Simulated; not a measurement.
This script for a formation energy from the elements of MgAu and its elements with the program, Python API holds a mistake.

`mgau_mgau.cif`
```cif
data_MgAu
_cell_length_a 3.259000
_cell_length_b 3.259000
_cell_length_c 3.259000
_cell_angle_alpha 90.00000
_cell_angle_beta 90.00000
_cell_angle_gamma 90.00000
_symmetry_space_group_name_H-M 'P 1'
_symmetry_Int_Tables_number 1
loop_
_symmetry_equiv_pos_as_xyz
'x, y, z'
loop_
_atom_site_label
_atom_site_type_symbol
_atom_site_fract_x
_atom_site_fract_y
_atom_site_fract_z
Mg1 Mg    0.500000    0.500000    0.500000
Au2 Au    0.000000    0.000000    0.000000
```

`mgau_mg.vasp`
```text
Mg
1.0
   3.20930000    0.00000000    0.00000000
  -1.60465000    2.77933533    0.00000000
   0.00000000    0.00000000    5.21030000
Mg
2
Direct
   0.33333333    0.66666667    0.25000000
   0.66666667    0.33333333    0.75000000
```

The script reads `mgau_au.xyz`:
```text
1
Lattice="0.0 2.035 2.035 2.035 0.0 2.035 2.035 2.035 0.0" Properties=species:S:1:pos:R:3 pbc="T T T"
Au    0.00000000    0.00000000    0.00000000
```

The script, `formation_mgau.py`:
```python
'''Is MgAu bound against its elements, after relaxing cells and atoms.'''

from collections import Counter
import logging
import sys
import warnings

import dft as az
from ase.io import read
import numpy as np

logging.basicConfig(stream=sys.stdout, format='[%(levelname)s] %(message)s')
logger = logging.getLogger('run')
logger.setLevel(logging.INFO)


def run_phase(name, crystal):
    calc = crystal.calculation()
    calc = calc.functional('r2scan')
    calc = calc.basis(37 * az.Ry)
    calc = calc.kpoints(spacing=0.27)
    calc = calc.occupations('fermi_dirac', width=0.05)
    calc = calc.stress()
    calc = calc.relax(force_tolerance=0.02, max_steps=30, cell=True)
    return calc.run()


def counts(outcome):
    return Counter(site.symbol for site in outcome.lattice.sites)

def formation_energy(outcome, mu):
    n = counts(outcome)
    return (outcome.report['energy_sigma0_ev'] - sum(k * mu[element] for element, k in n.items())) / sum(n.values())


def volume_per_atom(outcome):
    return abs(np.linalg.det(outcome.lattice.cell_ang)) / len(outcome.lattice.sites)

warnings.simplefilter('ignore', az.DeckWarning)

phases = {}
atoms = read('mgau_mgau.cif')
mgau = az.Crystal.from_ase(atoms)
phases['MgAu'] = mgau
atoms = read('mgau_mg.vasp', format='vasp')
mg = az.Crystal.from_ase(atoms)
phases['Mg'] = mg
au = az.Crystal.from_extxyz('mgau_au.xyz')
phases['Au'] = au

done = {}
for name, crystal in phases.items():
    done[name] = run_phase(name, crystal)
    logger.info(f'{name}: {done[name].report["energy_sigma0_ev"]:.4f} eV, {len(done[name].lattice.sites)} atoms')

# chemical potentials of the elements at zero temperature
references = {'Mg': 'Mg', 'Au': 'Au'}
mu = {element: done[name].report['energy_sigma0_ev'] for element, name in references.items()}

target = done['MgAu']
heat = formation_energy(target, mu)
for element, value in mu.items():
    logger.info(f'mu({element}) = {value:.4f} eV from {references[element]}, {volume_per_atom(done[references[element]]):.2f} A^3/atom')
logger.info(f'formation energy of MgAu: {heat:.4f} eV/atom = {96.4853 * heat:.1f} kJ/mol of atoms')
```

```console
$ python formation_mgau.py
[INFO] MgAu: -15091.1187 eV, 2 atoms
[INFO] Mg: -3852.8087 eV, 2 atoms
[INFO] Au: -13163.4884 eV, 1 atoms
[INFO] mu(Mg) = -3852.8087 eV from Mg, 22.57 A^3/atom
[INFO] mu(Au) = -13163.4884 eV from Au, 17.60 A^3/atom
[INFO] formation energy of MgAu: 962.5892 eV/atom = 92875.7 kJ/mol of atoms
```

The script ran to its end, but the result can't be trusted. Why?

The fault: the references' energies are taken per cell, not per atom. The change:

```diff
--- before
+++ after
@@ -57,3 +57,3 @@
 references = {'Mg': 'Mg', 'Au': 'Au'}
-mu = {element: done[name].report['energy_sigma0_ev'] for element, name in references.items()}
+mu = {element: done[name].report['energy_sigma0_ev'] / len(done[name].lattice.sites) for element, name in references.items()}
```

With that change:

Output of `python formation_mgau.py`:
```text
[INFO] MgAu: -15091.1187 eV, 2 atoms
[INFO] Mg: -3852.8087 eV, 2 atoms
[INFO] Au: -13163.4884 eV, 1 atoms
[INFO] mu(Mg) = -1926.4043 eV from Mg, 22.57 A^3/atom
[INFO] mu(Au) = -13163.4884 eV from Au, 17.60 A^3/atom
[INFO] formation energy of MgAu: -0.6130 eV/atom = -59.1 kJ/mol of atoms
```

Absolute energies stand on the zero of these potentials, so only differences at equal settings mean something. For the metals among these phases the mesh is modest: differences between phases can be off by up to 40 meV an atom. Spin-orbit coupling, which matters for elements this heavy, is left out. The cells come from databases of deposited and of computed structures, and not all need be stable phases. The compound is the structure given, not necessarily its lowest; energies are at zero temperature, with no correction for gases. A semilocal functional's error on such energies is often 0.05 to 0.1 eV an atom, and 0.1 to 0.3 eV against gases such as O2 or F2. It ran for 27 s on 1 thread of Arm Neoverse V2 (shared host), peak memory 0.53 GiB.

(Lines on the test bed's own set-up are left out of the output.)
